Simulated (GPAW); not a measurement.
# SnSe (Fm-3m) in GPAW: reference runs

Reference runs on SnSe: the cell as given and a disturbed copy.

All numbers are computed with GPAW 26.7.0; they aren't measurements. Logs are shortened: lines on timing, memory, paths and dates and some standing lists are left out, and cuts for length are marked. The log counts tension as positive stress, the text compression.

**1. The crystal as given**

The structure is cubic, space group Fm-3m (No. 225). Conventional cell: a = 6.020 Å, b = 6.020 Å, c = 6.020 Å, α = 90.00°, β = 90.00°, γ = 90.00°. Around Sn (site symmetry m-3m) lie 6 Se at 3.01 Å. Around Se (site symmetry m-3m) lie 6 Sn at 3.01 Å.

Measurements of this composition are mostly on another form, of space group No. 62.

**2. Single point, PBEsol**

Contents of run.py:

```python
from ase import Atoms
from ase.dft.bandgap import bandgap
from ase.io import write
from ase.units import GPa
from gpaw import GPAW, PW, setup_paths

setup_paths.insert(0, '.')

atoms = Atoms(['Sn', 'Se'],
              cell=[[0.0, 3.01, 3.01],
                    [3.01, 0.0, 3.01],
                    [3.01, 3.01, 0.0]],
              scaled_positions=[[0.0, 0.0, 0.0],
                                [0.5, 0.5, 0.5]],
              pbc=True)

calc = GPAW(mode=PW(600),
            xc='PBEsol',
            kpts={'size': (8, 8, 8), 'gamma': True},
            occupations={'name': 'fermi-dirac', 'width': 0.05},
            nbands=19,
            convergence={'density': 1e-05, 'energy': 1e-05},
            maxiter=150,
            txt='gpaw.txt')
atoms.calc = calc
energy = atoms.get_potential_energy()
forces = atoms.get_forces()
stress = atoms.get_stress()
calc.write('gs.gpw')
write('result.traj', atoms)
print(f'Energy: {energy:.6f} eV')
print('Forces (eV/A):')
print(forces.round(4))
print('Stress (GPa):', (stress / GPa).round(3))
print('Fermi level:', round(calc.get_fermi_level(), 4), 'eV')
print(f'Gap: {bandgap(calc)[0]:.4f} eV, direct: {bandgap(calc, direct=True)[0]:.4f} eV')
```

Potentials or basis: PAW data sets generated in the run's folder for this functional, pw.

On the command line:

```console
$ gpaw-setup -f PBEsol Se Sn
$ OMP_NUM_THREADS=1 python run.py
```

gpaw.txt:

```text
__  _  _
 | _ |_)|_||  |
 |__||  | ||/\| - 26.7.0

Input parameters:
  mode=PW(ecut=600.0),
  convergence={'density': 1e-05, 'energy': 1e-05},
  kpts=MonkhorstPack(size=(8, 8, 8), gamma=True),
  maxiter=150,
  nbands=19,
  occupations=Occupations(name='fermi-dirac', width=0.05),
  xc=XC(name='PBEsol')

Diagonalizing LCAO Hamiltonian
Converting LCAO to pw mode

                Se

       Sn

Atoms  # Å, Bohr magnetons
|   | symbol |        x |        y |        z |    initial magnetic moments |
|---|--------|----------|----------|----------|-----------------------------|
| 0 |     Sn | 0.000000 | 0.000000 | 0.000000 | ( 0.0000,  0.0000,  0.0000) |
| 1 |     Se | 3.010000 | 3.010000 | 3.010000 | ( 0.0000,  0.0000,  0.0000) |

Unit cell  # Å
| periodic |        x |        y |        z |  lengths |    angles |
|----------|----------|----------|----------|----------|-----------|
|      yes | 0.000000 | 3.010000 | 3.010000 | 4.256783 | 60.000000 |
|      yes | 3.010000 | 0.000000 | 3.010000 | 4.256783 | 60.000000 |
|      yes | 3.010000 | 3.010000 | 0.000000 | 4.256783 | 60.000000 |

Number of symmetries: 48
Symmetry operations  # r_c * U_cc + t_c -> r_c
|    | kind |            matrix            |
|----|------|------------------------------|
|  0 |  σ   |  1, 0, 0,  1, 0,-1,  1,-1, 0 |
|  1 |  C2  |  1, 0, 0,  1,-1, 0,  1, 0,-1 |
|  2 |  E   |  1, 0, 0,  0, 1, 0,  0, 0, 1 |
|  3 |  σ   |  1, 0, 0,  0, 0, 1,  0, 1, 0 |
|  4 |  C4  |  1, 0,-1,  1, 0, 0,  1,-1, 0 |
|  5 |  S6  |  1, 0,-1,  1,-1, 0,  1, 0, 0 |
|  6 |  σ   |  1, 0,-1,  0, 1,-1,  0, 0,-1 |
|  7 |  C3  |  1, 0,-1,  0, 0,-1,  0, 1,-1 |
|  8 |  S6  |  1,-1, 0,  1, 0, 0,  1, 0,-1 |
|  9 |  C4  |  1,-1, 0,  1, 0,-1,  1, 0, 0 |
| 10 |  C3  |  1,-1, 0,  0,-1, 1,  0,-1, 0 |
| 11 |  σ   |  1,-1, 0,  0,-1, 0,  0,-1, 1 |
| 12 |  σ   |  0, 1, 0,  1, 0, 0,  0, 0, 1 |
| 13 |  C4  |  0, 1, 0,  0, 1,-1, -1, 1, 0 |
| 14 |  C3  |  0, 1, 0,  0, 0, 1,  1, 0, 0 |
| 15 |  S6  |  0, 1, 0, -1, 1, 0,  0, 1,-1 |
| 16 |  C2  |  0, 1,-1,  1, 0,-1,  0, 0,-1 |
| 17 |  σ   |  0, 1,-1,  0, 1, 0, -1, 1, 0 |
| 18 |  S4  |  0, 1,-1,  0, 0,-1,  1, 0,-1 |
| 19 |  C4  |  0, 1,-1, -1, 1, 0,  0, 1, 0 |
| 20 |  C3  |  0, 0, 1,  1, 0, 0,  0, 1, 0 |
| 21 |  σ   |  0, 0, 1,  0, 1, 0,  1, 0, 0 |
| 22 |  S6  |  0, 0, 1,  0,-1, 1, -1, 0, 1 |
| 23 |  C4  |  0, 0, 1, -1, 0, 1,  0,-1, 1 |
| 24 |  S4  |  0, 0,-1,  1, 0,-1,  0, 1,-1 |
| 25 |  C3  |  0, 0,-1,  0, 1,-1,  1, 0,-1 |
| 26 |  C2  |  0, 0,-1,  0,-1, 0, -1, 0, 0 |
| 27 |  S6  |  0, 0,-1, -1, 0, 0,  0,-1, 0 |
| 28 |  S4  |  0,-1, 1,  1,-1, 0,  0,-1, 0 |
| 29 |  C4  |  0,-1, 1,  0, 0, 1, -1, 0, 1 |
| 30 |  C2  |  0,-1, 1,  0,-1, 0,  1,-1, 0 |
| 31 |  σ   |  0,-1, 1, -1, 0, 1,  0, 0, 1 |
| 32 |  C3  |  0,-1, 0,  1,-1, 0,  0,-1, 1 |
| 33 |  S6  |  0,-1, 0,  0, 0,-1, -1, 0, 0 |
| 34 |  S4  |  0,-1, 0,  0,-1, 1,  1,-1, 0 |
| 35 |  C2  |  0,-1, 0, -1, 0, 0,  0, 0,-1 |
| 36 |  C2  | -1, 1, 0,  0, 1, 0,  0, 1,-1 |
| 37 |  S6  | -1, 1, 0,  0, 1,-1,  0, 1, 0 |
| 38 |  S4  | -1, 1, 0, -1, 0, 1, -1, 0, 0 |
| 39 |  C3  | -1, 1, 0, -1, 0, 0, -1, 0, 1 |
| 40 |  S6  | -1, 0, 1,  0, 0, 1,  0,-1, 1 |
| 41 |  C2  | -1, 0, 1,  0,-1, 1,  0, 0, 1 |
| 42 |  C3  | -1, 0, 1, -1, 1, 0, -1, 0, 0 |
| 43 |  S4  | -1, 0, 1, -1, 0, 0, -1, 1, 0 |
| 44 |  C2  | -1, 0, 0,  0, 0,-1,  0,-1, 0 |
| 45 |  i   | -1, 0, 0,  0,-1, 0,  0, 0,-1 |
| 46 |  σ   | -1, 0, 0, -1, 1, 0, -1, 0, 1 |
| 47 |  C2  | -1, 0, 0, -1, 0, 1, -1, 1, 0 |

BZ-sampling:
  Number of BZ points: 512
  Number of IBZ points: 29

  Monkhorst-Pack size: [8, 8, 8]
  Monkhorst-Pack shift: [0.0625, 0.0625, 0.0625]
[... 62 lines left out ...]
    |    d |        |       1.413 |    1.185 |

    Using partial waves for Sn as LCAO basis

  Se:
    name:    Selenium
    Z:       34.0
    valence: 6
    core:    28
    charge:  0.0  # [|e|]
    compensation charges:
      type: gauss
      rc: 0.27  # [Å]
      lmax: 2
    cutoffs:
      filter: 1.77  # [Å]
      core: 2.67  # [Å]
    projectors
    | kind |    occ | energy [eV] | rcut [Å] |
    |------|--------|-------------|----------|
    |   4s |  2.000 |     -17.281 |    0.847 |
    |   4p |  4.000 |      -6.511 |    1.005 |
    |    s |        |       9.930 |    0.847 |
    |    p |        |      20.700 |    1.005 |
    |    d |        |       0.000 |    0.847 |

    Using partial waves for Se as LCAO basis

Reference energy: -233994.234951  # eV

eigensolver:
  PPCG
  Converge bands: occupied
  niter=2

density mixing:
  MSR1-Mixer
  Pratt-step length: 0.05
  Maximum mixing coefficient: 0.75
  Old densities: 10
  SVD Regularization: 0.005
  Good broyden scale: 1.0
  Trust region scale: 1.0
  Backstep threshold: 4.0
  History deletion threshold: 6.0
  Fourier metric: weight=20.0, sigma=0.015

occupation numbers:
  Fermi-Dirac:
    width: 0.0500  # eV

poisson solver:
  ecut: 4800.0  # eV

xc functional:
  name: PBEsol with 2 nearest neighbor stencil

convergence criteria:
- Maximum integral of absolute [dens]ity change: 1e-05 electrons / valence electron
- Maximum [total energy] change in last 3 cyles: 1e-05 eV / valence electron
- Maximum integral of absolute [eigenst]ate change: 4e-08 eV^2 / valence electron
maximum number of iterations: 150

SCF iterations
|iter     | |      energy | eigst |  dens |
|---------|-|-------------|-------|-------|
|iter:   1| |   -9.299488 | -0.21 |       |
|iter:   2| |   -9.268053 | -2.42 | -1.35 |
|iter:   3| |   -9.160411 | -2.50 | -1.39 |
|iter:   4| |   -9.160121 | -4.18 | -2.00 |
|iter:   5| |   -9.160220 | -4.82 | -2.44 |
|iter:   6| |   -9.160225c| -6.13 | -3.35 |
|iter:   7| |   -9.160225c| -7.11 | -3.95 |
|iter:   8| |   -9.160225c| -7.61c| -4.74 |
|iter:   9| |   -9.160225c| -8.08c| -5.62c|

Converged in 9 steps
Energy contributions relative to reference atoms: (reference = -233994.234951)

Energy contributions:
  Kinetic:           9.509711
  Coulomb:         -10.363826
  Zero:             -0.030480
  External:          0.000000
  Xc:               -8.275610
  Entropy:          -0.000040
  Spinorbit:         0.000000
  ----------------------------
  Free energy:      -9.160245
  Extrapolated:     -9.160225

dipole moment: (-20.463024, -20.463024, -20.463024)  # |e|*Ang

Fermi level: 6.131
Eigenvalues  # (at kpt = [0.000, 0.000, 0.000])
| band index |      eig [eV] | occ [0-2] |
|------------|---------------|-----------|
|          0 |       -15.579 |     2.000 |
|        ... |               |           |
|          2 |       -15.576 |     2.000 |
|          3 |       -15.576 |     2.000 |
|          4 |       -15.576 |     2.000 |
|          5 |        -7.959 |     2.000 |
|          6 |         0.822 |     2.000 |
|          7 |         3.726 |     2.000 |
[... 9 lines left out ...]
|         17 |        14.059 |     0.000 |
|         18 |        14.059 |     0.000 |

Gap: 0.662 eV
Transition (v -> c):
  (s=0, k=28, n=9, [0.50, 0.50, 0.50]) -> (s=0, k=28, n=10, [0.50, 0.50, 0.50])
No difference between direct/indirect transitions

Forces  # eV/Ang
|       x |        y |        z |
|---------|----------|----------|
| 0.00000 |  0.00000 |  0.00000 |  # Sn   0
| 0.00000 | -0.00000 | -0.00000 |  # Se   1

Stress tensor  # eV/Ang^3
|         x |        y |         z |
|-----------|----------|-----------|
|  0.013081 | 0.000000 | -0.000000 |
|  0.000000 | 0.013081 |  0.000000 |
| -0.000000 | 0.000000 |  0.013081 |

# Writing to gs.gpw (mode='')
```

It took 17 s on 1 thread of Arm Neoverse V2, shared host; peak memory 0.16 GiB.

Results:

- Free energy: -9.1602 eV
- Pressure: -2.1 GPa
- Band gap on the k mesh: 0.66 eV, direct

Levels at points of the mesh, in eV from the valence-band top:
```
           k point  band 6  band 7  band 8  band 9  band 10  band 11  band 12  band 13  band 14  band 15
(0.00, 0.00, 0.00)  -13.78   -5.00   -2.10   -2.10    -2.10     4.37     4.37     4.37     5.90     5.90
(0.50, 0.50, 0.00)  -12.57   -5.93   -5.41   -3.56    -3.56     3.01     5.40     5.40     6.01    10.56
(0.50, 0.50, 0.50)  -12.85   -7.98   -1.85   -1.85     0.00     0.66     1.30     1.30     8.21    10.15
```

Caveat: spin-orbit coupling is left out, which moves the levels of the heavy elements. A k mesh can miss the band edges.

**3. Single point, PBEsol (atoms moved at random, drawn with an rms of 0.05 Å)**

Edit run.py of step 2 so:

```diff
@@ -12,4 +12,4 @@
                     [3.01, 3.01, 0.0]],
-              scaled_positions=[[0.0, 0.0, 0.0],
-                                [0.5, 0.5, 0.5]],
+              scaled_positions=[[-0.018403, 0.002314, 0.006399],
+                                [0.496378, 0.505111, 0.503625]],
               pbc=True)
```

Potentials or basis: PAW data sets generated in the run's folder for this functional, pw.

On the command line:

```console
$ gpaw-setup -f PBEsol Se Sn
$ OMP_NUM_THREADS=1 python run.py
```

Wall time 1.9 min (1 thread of Arm Neoverse V2, shared host); peak memory 0.39 GiB.

The run converged. Its results:

* Free energy: -9.1604 eV
* Pressure: -2.0 GPa
* Band gap on the k mesh: 0.65 eV, direct

Forces in eV/Å, atoms in the order of the input:
```
Sn   0.000 -0.002 -0.002
Se   0.000  0.002  0.002
```

Levels at points of the mesh, in eV from the valence-band top:
```tsv
k point	band 7	band 8	band 9	band 10	band 11	band 12	band 13	band 14
(0.00, 0.00, 0.00)	-5.01	-2.11	-2.10	-2.10	4.33	4.33	4.37	5.89
(0.00, 0.00, 0.50)	-7.98	-1.87	-1.87	0.00	0.65	1.30	1.31	8.20
(0.00, 0.50, 0.00)	-7.98	-1.87	-1.87	0.00	0.65	1.30	1.31	8.20
(0.00, 0.50, 0.50)	-5.94	-5.42	-3.57	-3.55	2.98	5.41	5.43	6.00
(0.50, 0.00, 0.00)	-7.98	-1.87	-1.86	-0.03	0.68	1.29	1.31	8.19
(0.50, 0.00, 0.50)	-5.97	-5.39	-3.56	-3.56	2.99	5.41	5.42	6.01
(0.50, 0.50, 0.00)	-6.00	-5.36	-3.57	-3.56	3.00	5.40	5.41	6.01
(0.50, 0.50, 0.50)	-7.98	-1.87	-1.86	-0.03	0.68	1.29	1.31	8.19
```

Caveat: spin-orbit coupling is left out, which moves the levels of the heavy elements. A k mesh can miss the band edges.

**4. Equation of state, PBEsol**

Contents of run.py:

```python
from ase import Atoms
from ase.eos import EquationOfState
from ase.io import Trajectory
from ase.units import GPa
from gpaw import GPAW, PW, setup_paths

setup_paths.insert(0, '.')

atoms = Atoms(['Sn', 'Se'],
              cell=[[0.0, 3.01, 3.01],
                    [3.01, 0.0, 3.01],
                    [3.01, 3.01, 0.0]],
              scaled_positions=[[0.0, 0.0, 0.0],
                                [0.5, 0.5, 0.5]],
              pbc=True)

traj = Trajectory('eos.traj', 'w')
volumes, energies = [], []
for x in [0.94, 0.96, 0.98, 1.0, 1.02, 1.04, 1.06]:
    a = atoms.copy()
    a.set_cell(atoms.cell * x**(1 / 3), scale_atoms=True)
    calc = GPAW(mode=PW(600),
                xc='PBEsol',
                kpts={'size': (8, 8, 8), 'gamma': True},
                occupations={'name': 'fermi-dirac', 'width': 0.05},
                nbands=19,
                convergence={'density': 1e-05, 'energy': 1e-05},
                maxiter=150,
                txt=f'eos-{x:.2f}.txt')
    a.calc = calc
    energies.append(a.get_potential_energy(force_consistent=True))
    volumes.append(a.get_volume())
    p = -a.get_stress()[:3].mean() / GPa
    calc.write(f'eos-{x:.2f}.gpw')
    traj.write(a)
    print(f'{x:.2f} {volumes[-1]:10.4f} A^3 {energies[-1]:14.6f} eV {p:9.3f} GPa', flush=True)

v0, e0, B = EquationOfState(volumes, energies, eos='birchmurnaghan').fit()
print(f'V0 = {v0:.4f} A^3, E0 = {e0:.6f} eV, B0 = {B / GPa:.2f} GPa')
```

Potentials or basis: PAW data sets generated in the run's folder for this functional, pw.

On the command line:

```console
$ gpaw-setup -f PBEsol Se Sn
$ OMP_NUM_THREADS=1 python run.py
```

Output:

```text
__  _  _
 | _ |_)|_||  |
 |__||  | ||/\| - 26.7.0

Input parameters:
  mode=PW(ecut=600.0),
  convergence={'density': 1e-05, 'energy': 1e-05},
  kpts=MonkhorstPack(size=(8, 8, 8), gamma=True),
  maxiter=150,
  nbands=19,
  occupations=Occupations(name='fermi-dirac', width=0.05),
  xc=XC(name='PBEsol')

Diagonalizing LCAO Hamiltonian
Converting LCAO to pw mode

                Se

       Sn

Atoms  # Å, Bohr magnetons
|   | symbol |        x |        y |        z |    initial magnetic moments |
|---|--------|----------|----------|----------|-----------------------------|
| 0 |     Sn | 0.000000 | 0.000000 | 0.000000 | ( 0.0000,  0.0000,  0.0000) |
| 1 |     Se | 2.948554 | 2.948554 | 2.948554 | ( 0.0000,  0.0000,  0.0000) |

Unit cell  # Å
| periodic |        x |        y |        z |  lengths |    angles |
|----------|----------|----------|----------|----------|-----------|
|      yes | 0.000000 | 2.948554 | 2.948554 | 4.169885 | 60.000000 |
|      yes | 2.948554 | 0.000000 | 2.948554 | 4.169885 | 60.000000 |
|      yes | 2.948554 | 2.948554 | 0.000000 | 4.169885 | 60.000000 |

Number of symmetries: 48
Symmetry operations  # r_c * U_cc + t_c -> r_c
|    | kind |            matrix            |
|----|------|------------------------------|
|  0 |  σ   |  1, 0, 0,  1, 0,-1,  1,-1, 0 |
|  1 |  C2  |  1, 0, 0,  1,-1, 0,  1, 0,-1 |
|  2 |  E   |  1, 0, 0,  0, 1, 0,  0, 0, 1 |
|  3 |  σ   |  1, 0, 0,  0, 0, 1,  0, 1, 0 |
|  4 |  C4  |  1, 0,-1,  1, 0, 0,  1,-1, 0 |
|  5 |  S6  |  1, 0,-1,  1,-1, 0,  1, 0, 0 |
|  6 |  σ   |  1, 0,-1,  0, 1,-1,  0, 0,-1 |
|  7 |  C3  |  1, 0,-1,  0, 0,-1,  0, 1,-1 |
|  8 |  S6  |  1,-1, 0,  1, 0, 0,  1, 0,-1 |
|  9 |  C4  |  1,-1, 0,  1, 0,-1,  1, 0, 0 |
| 10 |  C3  |  1,-1, 0,  0,-1, 1,  0,-1, 0 |
| 11 |  σ   |  1,-1, 0,  0,-1, 0,  0,-1, 1 |
| 12 |  σ   |  0, 1, 0,  1, 0, 0,  0, 0, 1 |
| 13 |  C4  |  0, 1, 0,  0, 1,-1, -1, 1, 0 |
| 14 |  C3  |  0, 1, 0,  0, 0, 1,  1, 0, 0 |
| 15 |  S6  |  0, 1, 0, -1, 1, 0,  0, 1,-1 |
| 16 |  C2  |  0, 1,-1,  1, 0,-1,  0, 0,-1 |
| 17 |  σ   |  0, 1,-1,  0, 1, 0, -1, 1, 0 |
| 18 |  S4  |  0, 1,-1,  0, 0,-1,  1, 0,-1 |
| 19 |  C4  |  0, 1,-1, -1, 1, 0,  0, 1, 0 |
| 20 |  C3  |  0, 0, 1,  1, 0, 0,  0, 1, 0 |
| 21 |  σ   |  0, 0, 1,  0, 1, 0,  1, 0, 0 |
| 22 |  S6  |  0, 0, 1,  0,-1, 1, -1, 0, 1 |
| 23 |  C4  |  0, 0, 1, -1, 0, 1,  0,-1, 1 |
| 24 |  S4  |  0, 0,-1,  1, 0,-1,  0, 1,-1 |
| 25 |  C3  |  0, 0,-1,  0, 1,-1,  1, 0,-1 |
| 26 |  C2  |  0, 0,-1,  0,-1, 0, -1, 0, 0 |
| 27 |  S6  |  0, 0,-1, -1, 0, 0,  0,-1, 0 |
[... 96 lines left out ...]
    valence: 6
    core:    28
    charge:  0.0  # [|e|]
    compensation charges:
      type: gauss
      rc: 0.27  # [Å]
      lmax: 2
    cutoffs:
      filter: 1.77  # [Å]
      core: 2.67  # [Å]
    projectors
    | kind |    occ | energy [eV] | rcut [Å] |
    |------|--------|-------------|----------|
    |   4s |  2.000 |     -17.281 |    0.847 |
    |   4p |  4.000 |      -6.511 |    1.005 |
    |    s |        |       9.930 |    0.847 |
    |    p |        |      20.700 |    1.005 |
    |    d |        |       0.000 |    0.847 |

    Using partial waves for Se as LCAO basis

Reference energy: -233994.234951  # eV

eigensolver:
  PPCG
  Converge bands: occupied
  niter=2

density mixing:
  MSR1-Mixer
  Pratt-step length: 0.05
  Maximum mixing coefficient: 0.75
  Old densities: 10
  SVD Regularization: 0.005
  Good broyden scale: 1.0
  Trust region scale: 1.0
  Backstep threshold: 4.0
  History deletion threshold: 6.0
  Fourier metric: weight=20.0, sigma=0.015

occupation numbers:
  Fermi-Dirac:
    width: 0.0500  # eV

poisson solver:
  ecut: 4800.0  # eV

xc functional:
  name: PBEsol with 2 nearest neighbor stencil

convergence criteria:
- Maximum integral of absolute [dens]ity change: 1e-05 electrons / valence electron
- Maximum [total energy] change in last 3 cyles: 1e-05 eV / valence electron
- Maximum integral of absolute [eigenst]ate change: 4e-08 eV^2 / valence electron
maximum number of iterations: 150

SCF iterations
|iter     | |      energy | eigst |  dens |
|---------|-|-------------|-------|-------|
|iter:   1| |   -9.281610 | -0.16 |       |
|iter:   2| |   -9.257873 | -2.42 | -1.38 |
|iter:   3| |   -9.170621 | -2.55 | -1.43 |
|iter:   4| |   -9.170308 | -4.14 | -2.04 |
|iter:   5| |   -9.170388 | -4.78 | -2.51 |
|iter:   6| |   -9.170392c| -6.30 | -3.41 |
|iter:   7| |   -9.170393c| -7.23 | -4.01 |
|iter:   8| |   -9.170393c| -7.70c| -4.77 |
|iter:   9| |   -9.170393c| -8.21c| -5.61c|

Converged in 9 steps
Energy contributions relative to reference atoms: (reference = -233994.234951)

Energy contributions:
  Kinetic:          14.032320
  Coulomb:         -13.889673
  Zero:             -0.035379
  External:          0.000000
  Xc:               -9.277638
  Entropy:          -0.000045
  Spinorbit:         0.000000
  ----------------------------
  Free energy:      -9.170415
  Extrapolated:     -9.170393

dipole moment: (-20.050285, -20.050285, -20.050285)  # |e|*Ang

Fermi level: 6.923
Eigenvalues  # (at kpt = [0.000, 0.000, 0.000])
| band index |      eig [eV] | occ [0-2] |
|------------|---------------|-----------|
|          0 |       -14.842 |     2.000 |
|        ... |               |           |
|          2 |       -14.837 |     2.000 |
|          3 |       -14.837 |     2.000 |
|          4 |       -14.837 |     2.000 |
|          5 |        -7.662 |     2.000 |
|          6 |         1.765 |     2.000 |
|          7 |         4.279 |     2.000 |
[... 9 lines left out ...]
|         17 |        14.869 |     0.000 |
|         18 |        14.869 |     0.000 |

Gap: 0.757 eV
Transition (v -> c):
  (s=0, k=9, n=9, [0.38, 0.25, 0.25]) -> (s=0, k=23, n=10, [0.50, 0.38, 0.38])
Direct/indirect transitions are different
Direct gap: 0.918 eV
Transition at: (s=0, k=23, n=9, [0.50, 0.38, 0.38])

Stress tensor  # eV/Ang^3
|         x |         y |         z |
|-----------|-----------|-----------|
| -0.007862 | -0.000000 |  0.000000 |
| -0.000000 | -0.007862 |  0.000000 |
|  0.000000 |  0.000000 | -0.007862 |

# Writing to eos-0.94.gpw (mode='')
```

stdout:

```text
0.94    51.2693 A^3      -9.170415 eV     1.260 GPa
0.96    52.3601 A^3      -9.174779 eV     0.015 GPa
0.98    53.4510 A^3      -9.171125 eV    -1.099 GPa
1.00    54.5418 A^3      -9.160245 eV    -2.096 GPa
1.02    55.6326 A^3      -9.142986 eV    -2.988 GPa
1.04    56.7235 A^3      -9.119973 eV    -3.785 GPa
1.06    57.8143 A^3      -9.091831 eV    -4.499 GPa
V0 = 52.3870 A^3, E0 = -9.174786 eV, B0 = 56.50 GPa
```

Run time: 99 s. Hardware: 1 thread of Arm Neoverse V2, shared host; peak memory 0.31 GiB.

Results:

```
Equilibrium volume                      : 26.19 Å³/atom
Bulk modulus                            : 56 GPa
Pressure derivative of the bulk modulus : 4.4
```

Energy against volume, from the lowest point:
| volume (Å³/atom) | energy (meV/atom) |
| --- | --- |
| 25.635 | 2.18 |
| 26.180 | 0.00 |
| 26.725 | 1.83 |
| 27.271 | 7.27 |
| 27.816 | 15.90 |
| 28.362 | 27.40 |
| 28.907 | 41.47 |

**5. The runs side by side**

```tsv
task	cell	gap on the mesh (eV)	pressure (GPa)
single point	as given	0.66	-2.1
single point	atoms moved at random, drawn with an rms of 0.05 Å	0.65	-2.0
equation of state	as given	-	-
```

Alike in all rows: level PBEsol; potentials or basis PAW data sets generated in the run's folder for this functional, pw; no spin polarisation; k mesh 8 × 8 × 8; cutoff (eV) 600; smearing fermi-dirac 0.05 eV.

Caveats: spin-orbit coupling is left out, which moves the levels of the heavy elements (some runs).

Total energies depend on the potentials used, so only differences within one code and one set of settings carry meaning.
